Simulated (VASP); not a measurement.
# BeH2O2 (Behoite) (P2_12_12_1) in VASP: settings compared

One crystal, BeH2O2 (Behoite), is run at these levels: PBE, r2SCAN; tasks: electric field gradients.

Everything below comes from runs of VASP 6.6.1. Logs are shortened: lines on timing, memory, paths and dates and some standing lists are left out, and cuts for length are marked.

### Step 1. The structure

It takes space group P2_12_12_1 (No. 19, orthorhombic). The conventional cell has a = 4.534 Å, b = 4.625 Å, c = 7.038 Å, α = 90.00°, β = 90.00°, γ = 90.00°. Be (site symmetry 1) is surrounded by 4 O at 1.60 to 1.65 Å. H (site symmetry 1) is surrounded by 1 O at 1.02 Å. H (site symmetry 1) has 1 O at 0.97 Å as nearest neighbours. Around O (site symmetry 1) lie 1 H at 1.02 Å. Around O (site symmetry 1) lie 1 H at 0.97 Å.

### Step 2. Electric field gradients, PBE

The input, INCAR:

```
  ALGO = Fast
  EDIFF = 1E-8
  ENCUT = 520
  GGA = PE
  ISIF = 2
  ISMEAR = -1
  LASPH = T
  LCHARG = F
  LEFG = T
  LREAL = Auto
  LWAVE = F
  NBANDS = 48
  NELM = 100
  PREC = Accurate
  SIGMA = 0.02
```

The input, KPOINTS:

```
k-points
0
Gamma
  5 5 3
```

The input, POSCAR:

```
BeH2O2
1.0
    4.5336000000      0.0000000000      0.0000000000
    0.0000000000      4.6255000000      0.0000000000
    0.0000000000      0.0000000000      7.0384000000
Be H O
4 8 8
Direct
    0.0302000000      0.7077000000      0.6261000000
    0.4698000000      0.2923000000      0.1261000000
    0.5302000000      0.7923000000      0.3739000000
    0.9698000000      0.2077000000      0.8739000000
    0.2670000000      0.0960000000      0.5983000000
    0.2330000000      0.9040000000      0.0983000000
    0.7670000000      0.4040000000      0.4017000000
    0.7330000000      0.5960000000      0.9017000000
    0.3520000000      0.4340000000      0.7780000000
    0.1480000000      0.5660000000      0.2780000000
    0.8520000000      0.0660000000      0.2220000000
    0.6480000000      0.9340000000      0.7220000000
    0.1930000000      0.1040000000      0.0413000000
    0.3070000000      0.8960000000      0.5413000000
    0.6930000000      0.3960000000      0.9587000000
    0.8070000000      0.6040000000      0.4587000000
    0.1520000000      0.4240000000      0.7294000000
    0.3480000000      0.5760000000      0.2294000000
    0.6520000000      0.0760000000      0.2706000000
    0.8480000000      0.9240000000      0.7706000000
```

Potentials or basis: VASP PAW PBE potentials, release 64 (Be, H, O).

Launch:

```console
$ cat potpaw_PBE.64/Be/POTCAR potpaw_PBE.64/H/POTCAR potpaw_PBE.64/O/POTCAR > POTCAR
$ mpirun -np 1 vasp_std > vasp.out
```

OUTCAR:

```text
EDIFF = 1E-8
   ENCUT = 520
   GGA = PE
   ISIF = 2
   ISMEAR = -1
   LASPH = T
   LREAL = Auto
   NELM = 100
   PREC = Accurate

 ion  position               nearest neighbor table
   1  0.030  0.708  0.626-  17 1.60  16 1.63  14 1.64  20 1.65
   2  0.470  0.292  0.126-  18 1.60  15 1.63  13 1.64  19 1.65
   3  0.530  0.792  0.374-  19 1.60  14 1.63  16 1.64  18 1.65
   4  0.970  0.208  0.874-  20 1.60  13 1.63  15 1.64  17 1.65
   5  0.267  0.096  0.598-  14 1.02
   6  0.233  0.904  0.098-  13 1.02
   7  0.767  0.404  0.402-  16 1.02
   8  0.733  0.596  0.902-  15 1.02
   9  0.352  0.434  0.778-  17 0.97
  10  0.148  0.566  0.278-  18 0.97
  11  0.852  0.066  0.222-  19 0.97
  12  0.648  0.934  0.722-  20 0.97
  13  0.193  0.104  0.041-   6 1.02   4 1.63   2 1.64
  14  0.307  0.896  0.541-   5 1.02   3 1.63   1 1.64
  15  0.693  0.396  0.959-   8 1.02   2 1.63   4 1.64
  16  0.807  0.604  0.459-   7 1.02   1 1.63   3 1.64
  17  0.152  0.424  0.729-   9 0.97   1 1.60   4 1.65
  18  0.348  0.576  0.229-  10 0.97   2 1.60   3 1.65
  19  0.652  0.076  0.271-  11 0.97   3 1.60   2 1.65
  20  0.848  0.924  0.771-  12 0.97   4 1.60   1 1.65

  LATTYP: Found a simple orthorhombic cell.
 ALAT       =     4.5336000000
 B/A-ratio  =     1.0202708664
 C/A-ratio  =     1.5524969119

  Lattice vectors:

 A1 = (   4.5336000000,   0.0000000000,   0.0000000000)
 A2 = (   0.0000000000,   4.6255000000,   0.0000000000)
 A3 = (   0.0000000000,   0.0000000000,   7.0384000000)

Analysis of symmetry for initial positions (statically):
=====================================================================
 Subroutine PRICEL returns:
 Original cell was already a primitive cell.

 Routine SETGRP: Setting up the symmetry group for a
 simple orthorhombic supercell.

 Subroutine GETGRP returns: Found  4 space group operations
 (whereof  1 operations were pure point group operations)
 out of a pool of  8 trial point group operations.

The static configuration has the point symmetry C_1 .
 The point group associated with its full space group is D_2 .
[... 206 lines left out ...]
      5     -17.7762      2.00000
      6     -17.3770      2.00000
[... 835 lines left out ...]
     43      11.6316      0.00000
     44      11.8166      0.00000
 [bands above 44 left out]

------------------------ aborting loop because EDIFF is reached ----------------------------------------

  FORCE on cell =-STRESS in cart. coord.  units (eV):
  Direction    XX          YY          ZZ          XY          YZ          ZX
  --------------------------------------------------------------------------------------
  -------------------------------------------------------------------------------------
  Total        4.6523351     -1.4865204      1.0456072      0.0000000      0.0000000      0.0000000
  in kB       50.5016707    -16.1363616     11.3501950      0.0000000      0.0000000      0.0000000
  external PRESSURE =      15.2385014 kB  Pullay stress =       0.0000000 kB

 VOLUME and BASIS-vectors are now :
 -----------------------------------------------------------------------------
  energy-cutoff  :      520.00
  volume of cell :      147.60
      direct lattice vectors                 reciprocal lattice vectors
     4.533600000  0.000000000  0.000000000     0.220575260  0.000000000  0.000000000
     0.000000000  4.625500000  0.000000000     0.000000000  0.216192844  0.000000000
     0.000000000  0.000000000  7.038400000     0.000000000  0.000000000  0.142077745

 POSITION                                       TOTAL-FORCE (eV/Angst)
 -----------------------------------------------------------------------------------
      0.13691      3.27347      4.40674         0.182354     -0.052322     -0.469388
      2.12989      1.35203      0.88754        -0.182354      0.052322     -0.469388
      2.40371      3.66478      2.63166         0.182354      0.052322      0.469388
      4.39669      0.96072      6.15086        -0.182354     -0.052322      0.469388
      1.21047      0.44405      4.21107         0.394435     -0.959986     -1.138964
      1.05633      4.18145      0.69187        -0.394435      0.959986     -1.138964
[... 12 lines left out ...]
      2.95591      0.35154      1.90459         0.022930      0.841450     -0.123834
      3.84449      4.27396      5.42379        -0.022930     -0.841450     -0.123834
 -----------------------------------------------------------------------------------
    total drift:                                0.000000     -0.000000      0.000000

  FREE ENERGIE OF THE ION-ELECTRON SYSTEM (eV)
  ---------------------------------------------------
  free  energy   TOTEN  =      -115.6939108969 eV

  energy  without entropy=     -115.6939108969  energy(sigma->0) =     -115.69391090

 Electric field gradients (V/A^2)
---------------------------------------------------------------------
 ion       V_xx      V_yy      V_zz      V_xy      V_xz      V_yz
---------------------------------------------------------------------
   1       0.082    -1.105     1.022    -0.101    -0.111     0.298
   2       0.082    -1.105     1.022    -0.101     0.111    -0.298
   3       0.082    -1.105     1.022     0.101     0.111     0.298
   4       0.082    -1.105     1.022     0.101    -0.111    -0.298
   5     -11.614    19.089    -7.476    -4.629    -2.886    13.155
   6     -11.614    19.089    -7.476    -4.629     2.886   -13.155
[... 12 lines left out ...]
  19      89.661   -40.128   -49.532    -8.632   -49.473   -18.842
  20      89.661   -40.128   -49.532    -8.632    49.473    18.842
---------------------------------------------------------------------

 Electric field gradients after diagonalization (V/A^2)
 (convention: |V_zz| > |V_xx| > |V_yy|)
----------------------------------------------------------------------
 ion       V_xx      V_yy      V_zz     asymmetry (V_yy - V_xx)/ V_zz
----------------------------------------------------------------------
   1       1.079     0.073    -1.152       0.873
   2       1.079     0.073    -1.152       0.873
   3       1.079     0.073    -1.152       0.873
   4       1.079     0.073    -1.152       0.873
   5     -13.574   -11.712    25.285       0.074
   6     -13.574   -11.712    25.285       0.074
[... 12 lines left out ...]
  19     -76.860   -28.636   105.497       0.457
  20     -76.860   -28.636   105.497       0.457
----------------------------------------------------------------------

           NMR quadrupolar parameters

 Cq : quadrupolar parameter    Cq=e*Q*V_zz/h
 eta: asymmetry parameters     (V_yy - V_xx)/ V_zz
 Q  : nuclear electric quadrupole moment in mb (millibarn)
----------------------------------------------------------------------
 ion       Cq(MHz)       eta       Q (mb)
----------------------------------------------------------------------
   1      -0.003       0.873       1.000
   2      -0.003       0.873       1.000
   3      -0.003       0.873       1.000
   4      -0.003       0.873       1.000
   5       0.061       0.074       1.000
   6       0.061       0.074       1.000
[... 12 lines left out ...]
  19       0.255       0.457       1.000
  20       0.255       0.457       1.000
----------------------------------------------------------------------
```

OSZICAR:

```text
N       E                     dE             d eps       ncg     rms          rms(c)
DAV:   1     0.325977862777E+03    0.32598E+03   -0.33467E+04  1728   0.124E+03
[... 11 lines left out ...]
RMM:  13    -0.115693910420E+03   -0.71627E-04   -0.46683E-04  2220   0.116E-01    0.164E-02
RMM:  14    -0.115693915256E+03   -0.48361E-05   -0.73463E-05  2306   0.427E-02    0.152E-02
RMM:  15    -0.115693911243E+03    0.40125E-05   -0.13763E-05  2330   0.170E-02    0.655E-03
RMM:  16    -0.115693910946E+03    0.29696E-06   -0.30064E-06  2227   0.781E-03    0.244E-03
RMM:  17    -0.115693910914E+03    0.32740E-07   -0.12450E-06  2269   0.511E-03    0.331E-04
RMM:  18    -0.115693910892E+03    0.22108E-07   -0.20392E-07  2202   0.223E-03    0.595E-04
RMM:  19    -0.115693910897E+03   -0.53460E-08   -0.28625E-08  1826   0.712E-04
   1 F= -.11569391E+03 E0= -.11569391E+03  d E =-.101640E-10
```

It took 2.3 min on 1 thread of AMD EPYC 9R14 (Zen 4), shared host; peak memory 0.26 GiB.

What came out:

```
Free energy            : -115.6939 eV
Pressure               : 1.5 GPa
Largest force          : 1.714 eV/Å
Band gap on the k mesh : 5.29 eV, direct
```

Forces in eV/Å, atoms in the order of the input:
```
Be   0.182 -0.052 -0.469
Be  -0.182  0.052 -0.469
Be   0.182  0.052  0.469
Be  -0.182 -0.052  0.469
H    0.394 -0.960 -1.139
H   -0.394  0.960 -1.139
H    0.394  0.960  1.139
H   -0.394 -0.960  1.139
H    0.511  0.192  0.278
H   -0.511 -0.192  0.278
H    0.511 -0.192 -0.278
H   -0.511  0.192 -0.278
O    0.559 -1.133  1.158
O   -0.559  1.133  1.158
O    0.559  1.133 -1.158
O   -0.559 -1.133 -1.158
O    0.023 -0.841  0.124
O   -0.023  0.841  0.124
O    0.023  0.841 -0.124
O   -0.023 -0.841 -0.124
```

Levels at points of the mesh, in eV from the valence-band top:
| k point | band 30 | band 31 | band 32 | band 33 | band 34 | band 35 |
| --- | --- | --- | --- | --- | --- | --- |
| (0.00, 0.00, 0.00) | -0.32 | -0.25 | 0.00 | 5.29 | 8.05 | 8.57 |

Electric field gradients, principal values (V/Å²):
```csv
atom,Vxx,Vyy,Vzz
1 Be,0.073,1.079,-1.152
2 Be,0.073,1.079,-1.152
3 Be,0.073,1.079,-1.152
4 Be,0.073,1.079,-1.152
5 H,-11.712,-13.574,25.285
6 H,-11.712,-13.574,25.285
7 H,-11.712,-13.574,25.285
8 H,-11.712,-13.574,25.285
9 H,-19.082,-21.003,40.085
10 H,-19.082,-21.003,40.085
11 H,-19.082,-21.003,40.085
12 H,-19.082,-21.003,40.085
13 O,-31.675,-82.407,114.082
14 O,-31.675,-82.407,114.082
15 O,-31.675,-82.407,114.082
16 O,-31.675,-82.407,114.082
17 O,-28.636,-76.860,105.497
18 O,-28.636,-76.860,105.497
19 O,-28.636,-76.860,105.497
20 O,-28.636,-76.860,105.497
```

Caveat: an odd mesh through Γ misses points on the zone boundary, where band edges often lie; forces of over 1 eV/Å show positions far from the minimum, so gaps and moduli don't describe the material at rest.

### Step 3. Electric field gradients, r2SCAN

The input, POSCAR:

```
BeH2O2
1.0
    4.5336000000      0.0000000000      0.0000000000
    0.0000000000      4.6255000000      0.0000000000
    0.0000000000      0.0000000000      7.0384000000
Be H O
4 8 8
Direct
    0.0425712169      0.6926632457      0.6260015710
    0.4574287831      0.3073367543      0.1260015710
    0.5425712169      0.8073367543      0.3739984290
    0.9574287831      0.1926632457      0.8739984290
    0.2763572249      0.0903971940      0.5789958040
    0.2236427751      0.9096028060      0.0789958040
    0.7763572249      0.4096028060      0.4210041960
    0.7236427751      0.5903971940      0.9210041960
    0.3531519731      0.4113808375      0.7851934763
    0.1468480269      0.5886191625      0.2851934763
    0.8531519731      0.0886191625      0.2148065237
    0.6468480269      0.9113808375      0.7148065237
    0.1715354885      0.1139189356      0.0563365772
    0.3284645115      0.8860810644      0.5563365772
    0.6715354885      0.3860810644      0.9436634228
    0.8284645115      0.6139189356      0.4436634228
    0.1561570725      0.3944598804      0.7260281800
    0.3438429275      0.6055401196      0.2260281800
    0.6561570725      0.1055401196      0.2739718200
    0.8438429275      0.8944598804      0.7739718200
```

The input, INCAR.step1:

```
SYSTEM = BeH2O2
ALGO = Normal
EDIFF = 1E-4
ENCUT = 520
GGA = PE
ISMEAR = -1
LASPH = .TRUE.
LCHARG = .FALSE.
LREAL = Auto
LWAVE = .TRUE.
NBANDS = 48
NELM = 100
PREC = Accurate
SIGMA = 0.02
```

The input, INCAR.step2:

```
SYSTEM = BeH2O2
ALGO = Normal
EDIFF = 1E-8
ENCUT = 520
ISIF = 2
ISMEAR = -1
ISTART = 1
LASPH = .TRUE.
LCHARG = .FALSE.
LEFG = .TRUE.
LMIXTAU = .TRUE.
LREAL = Auto
LWAVE = .FALSE.
METAGGA = R2SCAN
NBANDS = 48
NELM = 100
PREC = Accurate
SIGMA = 0.02
```

The input, KPOINTS:

```
k-points
0
G
  5 5 3
  0 0 0
```

Potentials or basis: VASP PAW PBE potentials, release 64 (Be, H, O).

Launch:

```console
$ cat potpaw_PBE.64/Be/POTCAR potpaw_PBE.64/H/POTCAR potpaw_PBE.64/O/POTCAR > POTCAR
$ cp INCAR.step1 INCAR
$ mpirun -np 1 vasp_std > vasp.out
$ cp INCAR.step2 INCAR
$ mpirun -np 1 vasp_std > vasp.out
```

OUTCAR:

```text
SYSTEM = BeH2O2
   EDIFF = 1E-8
   ENCUT = 520
   ISIF = 2
   ISMEAR = -1
   ISTART = 1
   LASPH = .TRUE.
   LREAL = Auto
   METAGGA = R2SCAN
   NELM = 100
   PREC = Accurate

 ion  position               nearest neighbor table
   1  0.043  0.693  0.626-  17 1.63  14 1.65  16 1.65  20 1.66
   2  0.457  0.307  0.126-  18 1.63  13 1.65  15 1.65  19 1.66
   3  0.543  0.807  0.374-  19 1.63  16 1.65  14 1.65  18 1.66
   4  0.957  0.193  0.874-  20 1.63  15 1.65  13 1.65  17 1.66
   5  0.276  0.090  0.579-  14 0.99
   6  0.224  0.910  0.079-  13 0.99
   7  0.776  0.410  0.421-  16 0.99
   8  0.724  0.590  0.921-  15 0.99
   9  0.353  0.411  0.785-  17 0.99
  10  0.147  0.589  0.285-  18 0.99
  11  0.853  0.089  0.215-  19 0.99
  12  0.647  0.911  0.715-  20 0.99
[... 1154 lines left out ...]
---------------------------------------------------------------------

 Electric field gradients after diagonalization (V/A^2)
 (convention: |V_zz| > |V_xx| > |V_yy|)
----------------------------------------------------------------------
 ion       V_xx      V_yy      V_zz     asymmetry (V_yy - V_xx)/ V_zz
----------------------------------------------------------------------
   1      -0.851    -0.127     0.977       0.741
   2      -0.851    -0.127     0.977       0.741
   3      -0.851    -0.127     0.977       0.741
   4      -0.851    -0.127     0.977       0.741
   5     -17.561   -15.757    33.317       0.054
   6     -17.561   -15.757    33.317       0.054
[... 12 lines left out ...]
  19     -72.040   -29.113   101.152       0.424
  20     -72.040   -29.113   101.152       0.424
----------------------------------------------------------------------

           NMR quadrupolar parameters

 Cq : quadrupolar parameter    Cq=e*Q*V_zz/h
 eta: asymmetry parameters     (V_yy - V_xx)/ V_zz
 Q  : nuclear electric quadrupole moment in mb (millibarn)
----------------------------------------------------------------------
 ion       Cq(MHz)       eta       Q (mb)
----------------------------------------------------------------------
   1       0.002       0.741       1.000
   2       0.002       0.741       1.000
   3       0.002       0.741       1.000
   4       0.002       0.741       1.000
   5       0.081       0.054       1.000
   6       0.081       0.054       1.000
[... 12 lines left out ...]
  19       0.245       0.424       1.000
  20       0.245       0.424       1.000
----------------------------------------------------------------------
```

OUTCAR.step1:

```text
SYSTEM = BeH2O2
   EDIFF = 1E-4
   ENCUT = 520
   GGA = PE
   ISMEAR = -1
   LASPH = .TRUE.
[... 1123 lines left out ...]
      1.01391      4.20737      0.55600         0.019991     -0.087902      0.020223
[... 12 lines left out ...]
      2.97475      0.48818      1.92832        -0.060000      0.006490      0.028422
      3.82565      4.13732      5.44752         0.060000     -0.006490      0.028422
 -----------------------------------------------------------------------------------
    total drift:                               -0.000000      0.000000      0.000000

  FREE ENERGIE OF THE ION-ELECTRON SYSTEM (eV)
  ---------------------------------------------------
  free  energy   TOTEN  =      -116.3283083344 eV

  energy  without entropy=     -116.3283083344  energy(sigma->0) =     -116.32830833
```

It took 7.5 min on 1 thread of AMD EPYC 9R14 (Zen 4), shared host; peak memory 0.28 GiB.

Results:

```
Free energy            : -129.3798 eV
Pressure               : -3.0 GPa
Largest force          : 0.296 eV/Å
Band gap on the k mesh : 6.21 eV, direct
```

Forces in eV/Å, atoms in the order of the input:
```
Be   0.014 -0.025  0.003
Be  -0.014  0.025  0.003
Be   0.014  0.025 -0.003
Be  -0.014 -0.025 -0.003
H    0.081 -0.280 -0.052
H   -0.081  0.280 -0.052
H    0.081  0.280  0.052
H   -0.081 -0.280  0.052
H   -0.255 -0.031 -0.143
H    0.255  0.031 -0.143
H   -0.255  0.031  0.143
H    0.255 -0.031  0.143
O    0.121 -0.241 -0.003
O   -0.121  0.241 -0.003
O    0.121  0.241  0.003
O   -0.121 -0.241  0.003
O    0.202  0.084  0.170
O   -0.202 -0.084  0.170
O    0.202 -0.084 -0.170
O   -0.202  0.084 -0.170
```

Levels at points of the mesh, in eV from the valence-band top:
```tsv
k point	band 29	band 30	band 31	band 32	band 33	band 34	band 35	band 36
(0.00, 0.00, 0.00)	-0.23	-0.21	-0.01	0.00	6.21	9.29	9.59	9.99
```

Electric field gradients, principal values (V/Å²):
| atom | Vxx | Vyy | Vzz |
| --- | --- | --- | --- |
| 1 Be | -0.127 | -0.851 | 0.977 |
| 2 Be | -0.127 | -0.851 | 0.977 |
| 3 Be | -0.127 | -0.851 | 0.977 |
| 4 Be | -0.127 | -0.851 | 0.977 |
| 5 H | -15.757 | -17.561 | 33.317 |
| 6 H | -15.757 | -17.561 | 33.317 |
| 7 H | -15.757 | -17.561 | 33.317 |
| 8 H | -15.757 | -17.561 | 33.317 |
| 9 H | -15.598 | -17.175 | 32.773 |
| 10 H | -15.598 | -17.175 | 32.773 |
| 11 H | -15.598 | -17.175 | 32.773 |
| 12 H | -15.598 | -17.175 | 32.773 |
| 13 O | -27.758 | -73.949 | 101.707 |
| 14 O | -27.758 | -73.949 | 101.707 |
| 15 O | -27.758 | -73.949 | 101.707 |
| 16 O | -27.758 | -73.949 | 101.707 |
| 17 O | -29.113 | -72.040 | 101.152 |
| 18 O | -29.113 | -72.040 | 101.152 |
| 19 O | -29.113 | -72.040 | 101.152 |
| 20 O | -29.113 | -72.040 | 101.152 |

Caveat: the PAW data sets were made with another functional, which shifts forces and pressure a little; an odd mesh through Γ misses points on the zone boundary, where band edges often lie. r2SCAN opens gaps a little over a GGA but as a rule still falls short of measured ones.
